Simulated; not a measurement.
A run of the program is set up as follows.

The input input.yaml:

```yaml
crystal:
  lattice:
    - [3.593, 0.0, 0.0]
    - [0.0, 3.593, 0.0]
    - [0.0, 0.0, 3.593]
  atoms:
    - { symbol: Ni, position: [0.5, 0.5, 0.0], spin: 1.0 }
    - { symbol: Ni, position: [0.5, 0.0, 0.5], spin: 1.0 }
    - { symbol: Ni, position: [0.0, 0.5, 0.5], spin: 1.0 }
    - { symbol: Mn, position: [0.0, 0.0, 0.0], spin: 4.0 }
hamiltonian:
  xc: pbesol
  pseudopotentials: { kind: paw }
magnetization:
  spin_polarized: true
kpoints:
  mp_grid: { grid: [7, 7, 7] }
scf:
  occupations: { method: fermi_dirac, width: 0.05 }
output:
  forces: true
  stress: true
  eigenvalues: true
  write_density: true
  write_potential: true
  elf: true
  volumetric_format: npy
relax:
  f_tol: 0.01
  max_steps: 40
  cell: { stress_tol: 0.05, p_target: 30.0 }
```

Potentials or basis: built-in PAW.

Command:

```bash
$ dft run input.yaml --threads 2 --pin off --max-ram 5632MiB --backend cpu --events-out ev --progress --plain --runs-dir out
```

(1) What does it give for the relaxed cell?

(2) What does it give for the relaxed volume?

Results:

(1) a = 3.377 Å, b = 3.377 Å, c = 3.377 Å, α = 90.00°, β = 90.00°, γ = 90.00°.

(2) 9.63 Å³/atom.

Caveat: the volume moved by over 15 %; the PAW data sets come from PBE, with cores solved anew for the run's functional, which leaves a small shift of forces and pressure.

Cost: the PBEsol cell relaxation behind this (4 atoms in its input) needed 35 s (wall time) on 2 threads of Arm Neoverse V2, with a peak memory of 0.39 GiB. The host was shared, and the program was a development build.
